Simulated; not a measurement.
Runs of the program on Al2O3. Symmetry: R3m, No. 160, trigonal system. The conventional cell has a = 3.002 Å, b = 3.002 Å, c = 17.300 Å, α = 90.00°, β = 90.00°, γ = 120.00°. Al (site symmetry 3m) is surrounded by 5 O at 1.73 to 1.96 Å. Al (site symmetry 3m) is surrounded by 6 O at 1.96 to 1.98 Å. O (site symmetry 3m) has 4 Al at 1.96 Å as nearest neighbours. Around O (site symmetry 3m) lie 4 Al at 1.92 to 1.98 Å. Around O (site symmetry 3m) lie 3 Al at 1.73 Å. Measurements of this composition are mostly on another form, of space group No. 167.

```tsv
level	cutoff (eV)	gap on the mesh (eV)	pressure (GPa)	relaxed volume (Å³/atom)
BLYP	420	(a)	0.0	9.46
RPBE	420	3.93	0.0	(b)
revPBE	420	3.95	0.0	9.46
PBEsol	420	4.07	0.0	9.10
r2SCAN	500	5.06	0.0	9.03
LDA	420	4.36	0.0	8.84
```

Alike in all rows: task relaxation of cell and atoms; potentials or basis built-in PAW; no spin polarisation; cell relaxed; k mesh 10 × 10 × 10; smearing fermi-dirac 0.05 eV.

Task: Estimate the missing entries.

Result: (a) 4.15; (b) 9.52.

Caveats: the plane-wave basis is chosen anew once the cell has moved, so the energies of steps on either side of that aren't comparable; the PAW data sets come from PBE, with cores solved anew for the run's functional, which leaves a small shift of forces and pressure.

A k mesh can miss the band edges.

Runs at the PBE level aren't shown here.

Wall time of the runs with 5 atoms in the input: LDA cell relaxation, 35 s; PBEsol cell relaxation, 35 s; revPBE cell relaxation, 40 s; RPBE cell relaxation, 40 s; BLYP cell relaxation, 45 s; r2SCAN cell relaxation, 52 s. They ran on 2 threads of Arm Neoverse V1. This isn't a like-for-like benchmark. The hosts were shared, so the times are rough. The program was a development build.
